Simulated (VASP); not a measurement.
# Ga2O3 (R-3c) in VASP: notebook, part 3 of 3

VASP 6.6.1.

## Step 5: Band structure, PBE

File INCAR:

```
SYSTEM = Ga2O3
PREC     = Accurate       ! precision mode
ENCUT    = 300            ! plane-wave cutoff, eV
EDIFF    = 1E-6           ! SCF threshold, eV
ISMEAR   = 0              ! smearing method
SIGMA    = 0.02           ! smearing width, eV
LREAL    = .False.        ! projectors in reciprocal space
LASPH    = .True.         ! aspherical terms in the spheres
NELM     = 120            ! most SCF steps
ALGO     = Fast           ! electronic algorithm
ISIF     = 2              ! what is computed and relaxed
LWAVE    = .False.        ! write WAVECAR
LCHARG   = .False.        ! write CHGCAR
GGA      = PE             ! functional
KPAR     = 4
```

File KPOINTS:

```
regular mesh
0
Gamma
  8 8 8
  0 0 0
```

File POSCAR:

```
Ga2O3                                   
1.0
    2.5316102208      1.4616258880      4.5448809701
   -2.5316102208      1.4616258880      4.5448809701
    0.0000000000     -2.9232516734      4.5448809696
  Ga              O             
     4     6
Direct
     0.8559097183966540    0.8559097183966540    0.8559097183965545
     0.6440902816033460    0.6440902816033460    0.6440902816034455
     0.1440902816033461    0.1440902816033461    0.1440902816034456
     0.3559097183966539    0.3559097183966539    0.3559097183965545
     0.7499999999999858    0.4468929668614267    0.0531070331385804
     0.4468929668614410    0.0531070331385590    0.7500000000000000
     0.0531070331385733    0.7500000000000142    0.4468929668614196
     0.2500000000000143    0.5531070331385733    0.9468929668614195
     0.9468929668614267    0.2499999999999858    0.5531070331385805
     0.5531070331385591    0.9468929668614409    0.2500000000000000
```

File KPOINTS_OPT:

```
path GLB1,BZGX,QFP1Z,LP
10
line-mode
reciprocal
 0.0000000000  0.0000000000  0.0000000000  G
 0.5000000000  0.0000000000  0.0000000000  L

 0.5000000000  0.0000000000  0.0000000000  L
 0.5000000000  0.2356861100 -0.2356861100  B1

 0.7643138900  0.5000000000  0.2356861100  B
 0.5000000000  0.5000000000  0.5000000000  Z

 0.5000000000  0.5000000000  0.5000000000  Z
 0.0000000000  0.0000000000  0.0000000000  G

 0.0000000000  0.0000000000  0.0000000000  G
 0.3678430550  0.0000000000 -0.3678430550  X

 0.6321569450  0.3678430550  0.0000000000  Q
 0.5000000000  0.5000000000  0.0000000000  F

 0.5000000000  0.5000000000  0.0000000000  F
 0.6321569450  0.6321569450  0.2356861100  P1

 0.6321569450  0.6321569450  0.2356861100  P1
 0.5000000000  0.5000000000  0.5000000000  Z

 0.5000000000  0.0000000000  0.0000000000  L
 0.7643138900  0.3678430550  0.3678430550  P
```

Potentials or basis: VASP PAW PBE potentials, release 64 (Ga_d, O).

Command:

```bash
cat potpaw_PBE.64/Ga_d/POTCAR potpaw_PBE.64/O/POTCAR > POTCAR
mpirun -np 4 vasp_std > vasp.out
```

OUTCAR:

```text
SYSTEM = Ga2O3
   PREC = Accurate
   ENCUT = 300
   EDIFF = 1E-6
   ISMEAR = 0
   LREAL = .False.
   LASPH = .True.
   NELM = 120
   ISIF = 2
   GGA = PE

 ion  position               nearest neighbor table
   1  0.856  0.856  0.856-   8 1.95  10 1.95   9 1.95   7 2.11   6 2.11   5 2.11   2 2.89
   2  0.644  0.644  0.644-   9 1.95  10 1.95   8 1.95   5 2.11   6 2.11   7 2.11   1 2.89
   3  0.144  0.144  0.144-   5 1.95   6 1.95   7 1.95   9 2.11  10 2.11   8 2.11   4 2.89
   4  0.356  0.356  0.356-   7 1.95   6 1.95   5 1.95   8 2.11  10 2.11   9 2.11   3 2.89
   5  0.750  0.447  0.053-   3 1.95   4 1.95   2 2.11   1 2.11
   6  0.447  0.053  0.750-   3 1.95   4 1.95   1 2.11   2 2.11
   7  0.053  0.750  0.447-   4 1.95   3 1.95   1 2.11   2 2.11
   8  0.250  0.553  0.947-   1 1.95   2 1.95   4 2.11   3 2.11
   9  0.947  0.250  0.553-   2 1.95   1 1.95   3 2.11   4 2.11
  10  0.553  0.947  0.250-   1 1.95   2 1.95   3 2.11   4 2.11

  LATTYP: Found a trigonal (rhomboedric) cell.
 ALAT       =     5.4038267532
 COS(alpha) =     0.5610441424

  Lattice vectors:

[... 201 lines left out ...]
 cond. band min:       6.3396456975   @ k =   0.0000   0.0000   0.0000
 fundamental gap:      2.3303559110
 Fermi energy:         4.1006117018

 k-point     1 :       0.0000    0.0000    0.0000
  band No.  band energies     occupation
      1     -14.7125      2.00000
      2     -12.8873      2.00000
      3     -12.8863      2.00000
      4     -12.8863      2.00000
      5     -12.8556      2.00000
      6     -12.8556      2.00000
[... 1309 lines left out ...]
     51      14.3873      0.00000
     52      15.7171      0.00000

 [... further k-points ...]
[... 5 lines left out ...]
  --------------------------------------------------------------------------------------
  -------------------------------------------------------------------------------------
  Total      -27.8039635    -27.8039639    -28.6442216      0.0000000     -0.0000002      0.0000000
  in kB     -441.4794279   -441.4794348   -454.8212903      0.0000000     -0.0000035      0.0000000
  external PRESSURE =    -445.9267176 kB  Pullay stress =       0.0000000 kB

 VOLUME and BASIS-vectors are now :
 -----------------------------------------------------------------------------
  energy-cutoff  :      300.00
  volume of cell :      100.90
      direct lattice vectors                 reciprocal lattice vectors
     2.531610221  1.461625888  4.544880970     0.197502758  0.114028269  0.073342587
    -2.531610221  1.461625888  4.544880970    -0.197502758  0.114028269  0.073342587
     0.000000000 -2.923251673  4.544880970     0.000000000 -0.228056539  0.073342590

 POSITION                                       TOTAL-FORCE (eV/Angst)
 -----------------------------------------------------------------------------------
      0.00000      0.00000     11.67002        -0.000000      0.000000      0.034660
      0.00000      0.00000      8.78194        -0.000000     -0.000000     -0.034660
      0.00000      0.00000      1.96462        -0.000000     -0.000000     -0.034660
      0.00000      0.00000      4.85270        -0.000000      0.000000      0.034660
      0.76735      1.59416      5.68110        -0.090395      0.156569      0.000000
      0.99691     -1.46163      5.68110         0.180791     -0.000000     -0.000000
     -1.76426     -0.13254      5.68110        -0.090395     -0.156569     -0.000000
     -0.76735     -1.59416      7.95354         0.090395     -0.156569     -0.000000
      1.76426      0.13254      7.95354         0.090395      0.156569      0.000000
     -0.99691      1.46163      7.95354        -0.180791     -0.000000     -0.000000
 -----------------------------------------------------------------------------------
    total drift:                               -0.000000      0.000000     -0.000000

  FREE ENERGIE OF THE ION-ELECTRON SYSTEM (eV)
  ---------------------------------------------------
  free  energy   TOTEN  =       -60.2260322189 eV

  energy  without entropy=      -60.2260322189  energy(sigma->0) =      -60.22603222
```

OSZICAR:

```text
N       E                     dE             d eps       ncg     rms          rms(c)
DAV:   1     0.944507330441E+03    0.94451E+03   -0.29355E+04  7796   0.226E+03
DAV:   2     0.106213519207E+03   -0.83829E+03   -0.80689E+03  7572   0.610E+02
[... 27 lines left out ...]
       N       E                     dE             ncg
DAV:   1     0.663574742255E+05   -0.29858E+05     3016
DAV:   2     0.459778591527E+05   -0.20380E+05     2840
DAV:   3     0.420568805207E+05   -0.39210E+04     3012
DAV:   4     0.417959079098E+05   -0.26097E+03     3448
DAV:   5     0.417888957409E+05   -0.70122E+01     3136
DAV:   6     0.417886002286E+05   -0.29551E+00     3772
DAV:   7     0.417885958515E+05   -0.43771E-02     3288
DAV:   8     0.417885957733E+05   -0.78194E-04     3596
DAV:   9     0.417885957721E+05   -0.12470E-05     2108
DAV:  10     0.417885957719E+05   -0.19009E-06     1900
```

Wall time 1.9 min (4 MPI ranks of AMD EPYC 7R13 (Zen 3), shared host); peak memory 0.3 GiB.

The run converged, but a check on its numbers failed (symmetry, net force, bounds or a known fault of this set-up), so they aren't taken as properties of the crystal.

Caveat: the cutoff lies under the usual one of these potentials, so the numbers hold a large basis-set error; the pressure on the cell as given is tens of GPa.

## Step 6: Band structure, PBE

INCAR, as its differences from that of step 5:

```diff
@@ -2,3 +2,3 @@
 PREC     = Accurate       ! precision mode
-ENCUT    = 300            ! plane-wave cutoff, eV
+ENCUT    = 600            ! plane-wave cutoff, eV
 EDIFF    = 1E-6           ! SCF threshold, eV
```

KPOINTS is that of step 5.

POSCAR is that of step 5.

KPOINTS_OPT is that of step 5.

Potentials or basis: VASP PAW PBE potentials, release 64 (Ga_d, O).

Command:

```bash
cat potpaw_PBE.64/Ga_d/POTCAR potpaw_PBE.64/O/POTCAR > POTCAR
mpirun -np 4 vasp_std > vasp.out
```

Run time: 8.1 min. Hardware: 4 MPI ranks of AMD EPYC 7R13 (Zen 3), shared host; peak memory 0.7 GiB.

The run converged. Its results:

```yaml
Free_energy: -59.4099 eV
Pressure: 0.0 GPa
Band_gap_on_the_k_mesh: 2.38 eV, indirect (least direct gap 2.59 eV)
Band_gap_along_the_path: 2.36 eV, indirect (least direct gap 2.59 eV)
```

Forces in eV/Å, atoms in the order of the input:
```
Ga   0.000  0.000  0.003
Ga   0.000  0.000 -0.003
Ga   0.000  0.000 -0.003
Ga   0.000  0.000  0.003
O   -0.001  0.001  0.000
O    0.001  0.000  0.000
O   -0.001 -0.001  0.000
O    0.001 -0.001  0.000
O    0.001  0.001  0.000
O   -0.001  0.000  0.000
```

Levels at the corners of the path, in eV from the valence-band top:
```csv
point,band 40,band 41,band 42,band 43,band 44,band 45,band 46,band 47,band 48,band 49
Γ,-0.32,-0.32,-0.31,-0.23,-0.23,2.36,6.28,6.53,8.47,9.82
L,-1.17,-0.92,-0.92,-0.15,-0.15,5.98,5.98,6.34,6.34,9.61
L,-1.17,-0.92,-0.92,-0.15,-0.15,5.98,5.98,6.34,6.34,9.61
B1,-0.95,-0.55,-0.55,-0.33,-0.33,6.27,6.27,6.81,6.81,8.56
B,-0.95,-0.55,-0.55,-0.33,-0.33,6.27,6.27,6.81,6.81,8.56
Z,-1.41,-0.29,-0.29,-0.29,-0.29,5.44,5.44,7.45,7.45,9.16
Z,-1.41,-0.29,-0.29,-0.29,-0.29,5.44,5.44,7.45,7.45,9.16
Γ,-0.32,-0.32,-0.31,-0.23,-0.23,2.36,6.28,6.53,8.47,9.81
Γ,-0.32,-0.32,-0.31,-0.23,-0.23,2.36,6.28,6.53,8.47,9.81
X,-0.65,-0.59,-0.49,-0.47,-0.18,6.06,6.20,6.75,6.78,8.53
Q,-0.65,-0.59,-0.49,-0.47,-0.18,6.06,6.20,6.75,6.78,8.53
F,-0.97,-0.82,-0.69,-0.25,-0.15,6.09,6.31,7.20,7.23,8.45
F,-0.97,-0.82,-0.69,-0.25,-0.15,6.09,6.31,7.20,7.23,8.45
P1,-0.95,-0.69,-0.58,-0.48,-0.30,6.14,6.61,6.70,7.15,8.23
P1,-0.95,-0.69,-0.58,-0.48,-0.30,6.14,6.61,6.70,7.15,8.23
Z,-1.41,-0.29,-0.29,-0.29,-0.29,5.44,5.44,7.45,7.45,9.16
L,-1.17,-0.92,-0.92,-0.15,-0.15,5.98,5.98,6.34,6.34,9.61
P,-0.95,-0.69,-0.58,-0.48,-0.30,6.14,6.61,6.70,7.15,8.23
```

As with any semilocal functional, this PBE gap is likely too small.

## Step 7: The runs side by side

| level | potentials or basis | cutoff (eV) | further INCAR settings | gap on the mesh (eV) | largest force (eV/Å) |
| --- | --- | --- | --- | --- | --- |
| LDA | VASP PAW LDA potentials, release 64 (Ga_d, O) | 450 | ALGO = Fast; EDIFF = 1e-06 | 2.33 | 0.07 |
| PBE | VASP PAW PBE potentials, release 64 (Ga_d, O) | 450 | ALGO = Fast; EDIFF = 1e-06 | 2.38 | - |
| r2SCAN | VASP PAW PBE potentials, release 64 (Ga_d, O) | 450 | ALGO = Normal; EDIFF = 1e-06 | 3.05 | 0.09 |
| PBE | VASP PAW PBE potentials, release 64 (Ga_d, O) | 600 | ALGO = Fast; EDIFF = 1e-06 | 2.38 | - |

Alike in all rows: task band structure; no spin polarisation; cell as given; k mesh 8 × 8 × 8; smearing gaussian 0.02 eV.

Caveats: the cutoff is under 1.25 times the usual one of these potentials, so pressure, stress and relaxed cells hold a basis-set (Pulay) error (some runs); the PAW data sets were made with another functional, which shifts forces and pressure a little (some runs).

Absolute energies hang on the potentials; compare differences alone.
